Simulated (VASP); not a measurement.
Set up this calculation in VASP 6.6.1, as the native input.

```
Task                   : relaxation of the atoms
Functional             : PBEsol
Potentials or basis    : VASP PAW PBE potentials, release 64 (W_sv, S)
Cutoff                 : 350 eV
k mesh                 : 3 × 3 × 2
Occupations            : gaussian, width 0.03 eV
Spin                   : collinear spin, ferromagnetic start
Starting moments       : [0.0, 0.0, 0.0, 0.0, 0.0, 0.0, 0.0, 0.0, 0.0, 0.0, 0.0, 0.5, 0.5, 0.5, 0.0, 0.0, 0.0, 0.0, 0.0, 0.5, 0.5, 0.5, 0.0] μB
Fixed moment           : 3 μB
Dq                     : -1
Further INCAR settings : LREAL = Auto; ALGO = Normal; EDIFF = 1e-05; ISYM = 0; IBRION = 2; EDIFFG = -0.03; NSW = 60; NELECT = 195.0
```

The structure of W7S16 (a cell with a defect) lies in POSCAR:

```
W7S16
1.0
    6.3064000000      0.0000000000      0.0000000000
   -3.1532000000      5.4615026064      0.0000000000
    0.0000000000      0.0000000000     12.3230000000
W S
7 16
Direct
    0.1639060000      0.8341390000      0.2478620000
    0.6671180000      0.3366510000      0.2550900000
    0.6791230000      0.8409100000      0.2521580000
    0.3322270000      0.1730680000      0.7526890000
    0.3440440000      0.6715840000      0.7503550000
    0.8274730000      0.1614240000      0.7511790000
    0.8381270000      0.6688860000      0.7451860000
    0.1690850000      0.3350220000      0.6223690000
    0.1604540000      0.8283650000      0.6219770000
    0.6600950000      0.3299980000      0.6236590000
    0.6708180000      0.8304150000      0.6264720000
    0.3390310000      0.1809840000      0.1223740000
    0.3354400000      0.6717210000      0.1223400000
    0.8303090000      0.1758130000      0.1219610000
    0.8305380000      0.6616940000      0.1244900000
    0.1658830000      0.3262580000      0.8789130000
    0.1661520000      0.8291450000      0.8742320000
    0.6675090000      0.3419460000      0.8779830000
    0.6702850000      0.8390180000      0.8780490000
    0.3270430000      0.1568760000      0.3773050000
    0.3276800000      0.6626330000      0.3714410000
    0.8291730000      0.1723270000      0.3793730000
    0.8295990000      0.6672130000      0.3771360000
```

The cell isn't the ideal one: atoms moved at random, drawn with an rms of 0.05 Å.

The input as run:

INCAR

```
  PREC = Accurate
  ENCUT = 350
  EDIFF = 1E-5
  ISMEAR = 0
  SIGMA = 0.03
  LREAL = Auto
  LASPH = True
  NELM = 120
  ALGO = Normal
  ISIF = 2
  LWAVE = False
  LCHARG = False
  ISPIN = 2
  MAGMOM = 0 0 0 0 0 0 0 0 0 0 0 0.5 0.5 0.5 0 0 0 0 0 0.5 0.5 0.5 0
  LORBIT = 11
  NUPDOWN = 3
  LMAXMIX = 4
  GGA = PS
  IBRION = 2
  NSW = 60
  EDIFFG = -0.03
  NELECT = 195.0
  ISYM = 0
  KPAR = 4
```

KPOINTS

```
regular mesh
0
Gamma
  3 3 2
```

Potentials or basis: VASP PAW PBE potentials, release 64 (W_sv, S).

Run with:

```sh
$ cat potpaw_PBE.64/W_sv/POTCAR potpaw_PBE.64/S/POTCAR > POTCAR
$ mpirun -np 4 vasp_std > vasp.out
```

It gave:

```json
{
 "Energy gained by relaxing": "25.1 meV/atom",
 "Ionic steps": "12",
 "Largest force after relaxing": "0.030 eV/Å",
 "Net moment": "3.00 μB per cell",
 "Site moments": "W +0.25, +0.29, +0.28, +0.00, +0.01; S +0.00, +0.18, +0.20, +0.03, +0.19 μB",
 "Valence electrons inside the program's atomic spheres": "W 12.09, 12.08, 12.10; S 3.70, 3.68, 3.69, 3.71"
}
```

Caveat: the k mesh is coarse (spacing up to 0.38 Å⁻¹), so the values aren't converged; the PAW data sets were made with another functional, which shifts forces and pressure a little; the total moment is fixed, so each spin has its own Fermi level.

Run time: 45 min on 4 MPI ranks on Intel(R) Xeon(R) Platinum 8488C (Sapphire Rapids) (shared host), peak memory 0.7 GiB a rank.
